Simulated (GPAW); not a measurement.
# As (Pm-3m) in GPAW: a series of runs

One crystal, As, is run at these levels: PBEsol, PBEsol+D3(BJ), PBEsol+D4, LDA; tasks: relaxation of cell and atoms, single point.

Program: GPAW 26.7.0. These are calculated values, not measurements. Logs are shortened: lines on timing, memory, paths and dates and some standing lists are left out, and cuts for length are marked. The log counts tension as positive stress, the text compression.

## Step 1: Starting point

Symmetry: Pm-3m, No. 221, cubic system. Conventional cell: a = 2.704 Å, b = 2.704 Å, c = 2.704 Å, α = 90.00°, β = 90.00°, γ = 90.00°. As (site symmetry m-3m) has 6 As at 2.70 Å as nearest neighbours.

This isn't the form of As at room conditions, which is rhombohedral.

## Step 2: Relaxation of cell and atoms, PBEsol

Contents of run.py:

```python
from ase.filters import FrechetCellFilter
from ase.io import read, write
from ase.optimize import BFGS
from gpaw import GPAW, PW, setup_paths

setup_paths.insert(0, '.')

atoms = read('As.xyz')

calc = GPAW(mode=PW(600),
            xc='PBEsol',
            kpts={'size': (10, 10, 10), 'gamma': True},
            occupations={'name': 'fermi-dirac', 'width': 0.05},
            nbands=9,
            convergence={'density': 1e-05, 'forces': 0.0001},
            maxiter=150,
            txt='gpaw.txt')
atoms.calc = calc
opt = BFGS(FrechetCellFilter(atoms), trajectory='relax.traj', logfile='-')
done = opt.run(fmax=0.02, steps=60)
calc.write('gs.gpw')
write('result.traj', atoms)
print('Converged:', done)
print('Cell:', atoms.cell.cellpar().round(4))
print('Volume:', round(atoms.get_volume(), 4))
print(atoms.get_scaled_positions().round(5))
```

Contents of As.xyz:

```xyz
1
Lattice="2.7036817444 0.0000000000 0.0000000000 0.0000000000 2.7036817444 0.0000000000 0.0000000000 0.0000000000 2.7036817444" Properties=species:S:1:pos:R:3 pbc="T T T"
As     1.3518408722      1.3518408722      1.3518408722
```

Potentials or basis: PAW data sets generated in the run's folder for this functional, pw.

Started as:

```
gpaw-setup -f PBEsol As
OMP_NUM_THREADS=1 python run.py
```

gpaw.txt:

```text
__  _  _
 | _ |_)|_||  |
 |__||  | ||/\| - 26.7.0

Input parameters:
  mode=PW(ecut=600.0),
  convergence={'density': 1e-05, 'forces': 0.0001},
  kpts=MonkhorstPack(size=(10, 10, 10), gamma=True),
  maxiter=150,
  nbands=9,
  occupations=Occupations(name='fermi-dirac', width=0.05),
  xc=XC(name='PBEsol')

Diagonalizing LCAO Hamiltonian
Converting LCAO to pw mode
   .------.
  /|      |
 * |      |
 | .-As---.
 |/      /
 *------*

Atoms  # Å, Bohr magnetons
|   | symbol |        x |        y |        z |    initial magnetic moments |
|---|--------|----------|----------|----------|-----------------------------|
| 0 |     As | 1.351841 | 1.351841 | 1.351841 | ( 0.0000,  0.0000,  0.0000) |

Unit cell  # Å
| periodic |        x |        y |        z |  lengths |    angles |
|----------|----------|----------|----------|----------|-----------|
|      yes | 2.703682 | 0.000000 | 0.000000 | 2.703682 | 90.000000 |
|      yes | 0.000000 | 2.703682 | 0.000000 | 2.703682 | 90.000000 |
|      yes | 0.000000 | 0.000000 | 2.703682 | 2.703682 | 90.000000 |

Number of symmetries: 48
Symmetry operations  # r_c * U_cc + t_c -> r_c
|    | kind |            matrix            |
|----|------|------------------------------|
|  0 |  E   |  1, 0, 0,  0, 1, 0,  0, 0, 1 |
|  1 |  σ   |  1, 0, 0,  0, 1, 0,  0, 0,-1 |
|  2 |  σ   |  1, 0, 0,  0, 0, 1,  0, 1, 0 |
|  3 |  C4  |  1, 0, 0,  0, 0, 1,  0,-1, 0 |
|  4 |  C4  |  1, 0, 0,  0, 0,-1,  0, 1, 0 |
|  5 |  σ   |  1, 0, 0,  0, 0,-1,  0,-1, 0 |
|  6 |  σ   |  1, 0, 0,  0,-1, 0,  0, 0, 1 |
|  7 |  C2  |  1, 0, 0,  0,-1, 0,  0, 0,-1 |
|  8 |  σ   |  0, 1, 0,  1, 0, 0,  0, 0, 1 |
|  9 |  C2  |  0, 1, 0,  1, 0, 0,  0, 0,-1 |
| 10 |  C3  |  0, 1, 0,  0, 0, 1,  1, 0, 0 |
| 11 |  S6  |  0, 1, 0,  0, 0, 1, -1, 0, 0 |
| 12 |  S6  |  0, 1, 0,  0, 0,-1,  1, 0, 0 |
| 13 |  C3  |  0, 1, 0,  0, 0,-1, -1, 0, 0 |
[... 174 lines left out ...]
Eigenvalues  # (at kpt = [0.000, 0.000, 0.000])
| band index |      eig [eV] | occ [0-2] |
|------------|---------------|-----------|
|          0 |        -7.502 |     2.000 |
|          1 |        11.647 |     0.000 |
|          2 |        11.647 |     0.000 |
|          3 |        11.647 |     0.000 |
|          4 |        16.069 |     0.000 |
|          5 |        16.069 |     0.000 |
|          6 |        17.896 |     0.000 |
|          7 |        33.061 |     0.000 |
|          8 |        34.551 |     0.000 |

No gap
No difference between direct/indirect transitions

Stress tensor  # eV/Ang^3
|         x |         y |        z |
|-----------|-----------|----------|
|  0.009242 | -0.000000 | 0.000000 |
| -0.000000 |  0.009242 | 0.000000 |
|  0.000000 |  0.000000 | 0.009242 |

Forces  # eV/Ang
|       x |       y |       z |
|---------|---------|---------|
| 0.00000 | 0.00000 | 0.00000 |  # As   0

Interpolating wave functions to new cell

       As

Atoms  # Å, Bohr magnetons
|   | symbol |        x |        y |        z |    initial magnetic moments |
|---|--------|----------|----------|----------|-----------------------------|
| 0 |     As | 1.348318 | 1.348318 | 1.348318 | ( 0.0000,  0.0000,  0.0000) |

Unit cell  # Å
| periodic |        x |        y |        z |  lengths |    angles |
|----------|----------|----------|----------|----------|-----------|
|      yes | 2.696636 | 0.000000 | 0.000000 | 2.696636 | 90.000000 |
|      yes | 0.000000 | 2.696636 | 0.000000 | 2.696636 | 90.000000 |
|      yes | 0.000000 | 0.000000 | 2.696636 | 2.696636 | 90.000000 |

Number of symmetries: 48
Symmetry operations  # r_c * U_cc + t_c -> r_c
|    | kind |            matrix            |
|----|------|------------------------------|
|  0 |  E   |  1, 0, 0,  0, 1, 0,  0, 0, 1 |
|  1 |  σ   |  1, 0, 0,  0, 1, 0,  0, 0,-1 |
|  2 |  σ   |  1, 0, 0,  0, 0, 1,  0, 1, 0 |
|  3 |  C4  |  1, 0, 0,  0, 0, 1,  0,-1, 0 |
|  4 |  C4  |  1, 0, 0,  0, 0,-1,  0, 1, 0 |
|  5 |  σ   |  1, 0, 0,  0, 0,-1,  0,-1, 0 |
|  6 |  σ   |  1, 0, 0,  0,-1, 0,  0, 0, 1 |
|  7 |  C2  |  1, 0, 0,  0,-1, 0,  0, 0,-1 |
|  8 |  σ   |  0, 1, 0,  1, 0, 0,  0, 0, 1 |
|  9 |  C2  |  0, 1, 0,  1, 0, 0,  0, 0,-1 |
| 10 |  C3  |  0, 1, 0,  0, 0, 1,  1, 0, 0 |
| 11 |  S6  |  0, 1, 0,  0, 0, 1, -1, 0, 0 |
| 12 |  S6  |  0, 1, 0,  0, 0,-1,  1, 0, 0 |
| 13 |  C3  |  0, 1, 0,  0, 0,-1, -1, 0, 0 |
[... 173 lines left out ...]
Eigenvalues  # (at kpt = [0.000, 0.000, 0.000])
| band index |      eig [eV] | occ [0-2] |
|------------|---------------|-----------|
|          0 |        -7.470 |     2.000 |
|          1 |        11.781 |     0.000 |
|          2 |        11.781 |     0.000 |
|          3 |        11.781 |     0.000 |
|          4 |        16.180 |     0.000 |
|          5 |        16.180 |     0.000 |
|          6 |        18.069 |     0.000 |
|          7 |        33.272 |     0.000 |
|          8 |        33.272 |     0.000 |

No gap
No difference between direct/indirect transitions

Stress tensor  # eV/Ang^3
|        x |        y |        z |
|----------|----------|----------|
| 0.005002 | 0.000000 | 0.000000 |
| 0.000000 | 0.005002 | 0.000000 |
| 0.000000 | 0.000000 | 0.005002 |

Forces  # eV/Ang
|       x |       y |       z |
|---------|---------|---------|
| 0.00000 | 0.00000 | 0.00000 |  # As   0

Interpolating wave functions to new cell

       As

Atoms  # Å, Bohr magnetons
|   | symbol |        x |        y |        z |    initial magnetic moments |
|---|--------|----------|----------|----------|-----------------------------|
| 0 |     As | 1.344243 | 1.344243 | 1.344243 | ( 0.0000,  0.0000,  0.0000) |

Unit cell  # Å
| periodic |        x |         y |        z |  lengths |    angles |
|----------|----------|-----------|----------|----------|-----------|
|      yes | 2.688486 | -0.000000 | 0.000000 | 2.688486 | 90.000000 |
|      yes | 0.000000 |  2.688486 | 0.000000 | 2.688486 | 90.000000 |
|      yes | 0.000000 | -0.000000 | 2.688486 | 2.688486 | 90.000000 |

Number of symmetries: 48
Symmetry operations  # r_c * U_cc + t_c -> r_c
|    | kind |            matrix            |
|----|------|------------------------------|
|  0 |  E   |  1, 0, 0,  0, 1, 0,  0, 0, 1 |
|  1 |  σ   |  1, 0, 0,  0, 1, 0,  0, 0,-1 |
|  2 |  σ   |  1, 0, 0,  0, 0, 1,  0, 1, 0 |
|  3 |  C4  |  1, 0, 0,  0, 0, 1,  0,-1, 0 |
|  4 |  C4  |  1, 0, 0,  0, 0,-1,  0, 1, 0 |
|  5 |  σ   |  1, 0, 0,  0, 0,-1,  0,-1, 0 |
|  6 |  σ   |  1, 0, 0,  0,-1, 0,  0, 0, 1 |
|  7 |  C2  |  1, 0, 0,  0,-1, 0,  0, 0,-1 |
|  8 |  σ   |  0, 1, 0,  1, 0, 0,  0, 0, 1 |
|  9 |  C2  |  0, 1, 0,  1, 0, 0,  0, 0,-1 |
| 10 |  C3  |  0, 1, 0,  0, 0, 1,  1, 0, 0 |
| 11 |  S6  |  0, 1, 0,  0, 0, 1, -1, 0, 0 |
| 12 |  S6  |  0, 1, 0,  0, 0,-1,  1, 0, 0 |
| 13 |  C3  |  0, 1, 0,  0, 0,-1, -1, 0, 0 |
[... 173 lines left out ...]
Eigenvalues  # (at kpt = [0.000, 0.000, 0.000])
| band index |      eig [eV] | occ [0-2] |
|------------|---------------|-----------|
|          0 |        -7.433 |     2.000 |
|          1 |        11.938 |     0.000 |
|          2 |        11.938 |     0.000 |
|          3 |        11.938 |     0.000 |
|          4 |        16.310 |     0.000 |
|          5 |        16.310 |     0.000 |
|          6 |        18.270 |     0.000 |
|          7 |        33.518 |     0.000 |
|          8 |        33.518 |     0.000 |

No gap
No difference between direct/indirect transitions

Stress tensor  # eV/Ang^3
|         x |         y |         z |
|-----------|-----------|-----------|
| -0.000099 |  0.000000 |  0.000000 |
|  0.000000 | -0.000099 |  0.000000 |
|  0.000000 |  0.000000 | -0.000099 |

Forces  # eV/Ang
|       x |        y |        z |
|---------|----------|----------|
| 0.00000 | -0.00000 | -0.00000 |  # As   0

# Writing to gs.gpw (mode='')
```

stdout:

```text
Step          Energy          fmax
BFGS:    0       -5.040548        0.182650
BFGS:    1       -5.041639        0.098092
BFGS:    2       -5.042068        0.001924
Converged: True
Cell: [ 2.6885  2.6885  2.6885 90.     90.     90.    ]
Volume: 19.4323
[[0.5 0.5 0.5]]
```

Wall time 11 s (1 thread of Arm Neoverse V2, shared host); peak memory 0.14 GiB.

What came out:

```
Free energy                            : -5.0421 eV
Relaxed volume                         : 19.43 Å³/atom
Relaxed cell                           : a = 2.688 Å, b = 2.688 Å, c = 2.688 Å, α = 90.00°, β = 90.00°, γ = 90.00°
Space group after relaxing (to 0.05 Å) : Pm-3m (No. 221)
Energy gained by relaxing              : 1.5 meV/atom
Ionic steps                            : 3
Pressure after relaxing                : 0.0 GPa
Band gap on the k mesh                 : none (metal or under the smearing width)
```

Step by step:
```csv
step,energy change (eV),largest force (eV/Å),pressure (GPa),volume (Å³)
1,0.0000,0.0000,-1.48,19.76
2,-0.0011,0.0000,-0.80,19.61
3,-0.0015,0.0000,0.02,19.43
```

Final structure:
```
As
1.0
     2.68849    0.00000    0.00000
     0.00000    2.68849    0.00000
     0.00000    0.00000    2.68849
As
1
Cartesian
  1.3442 1.3442 1.3442
```

Caveat: the real-space grid changes only in steps as the cell moves.

[end of part 1 of 2]
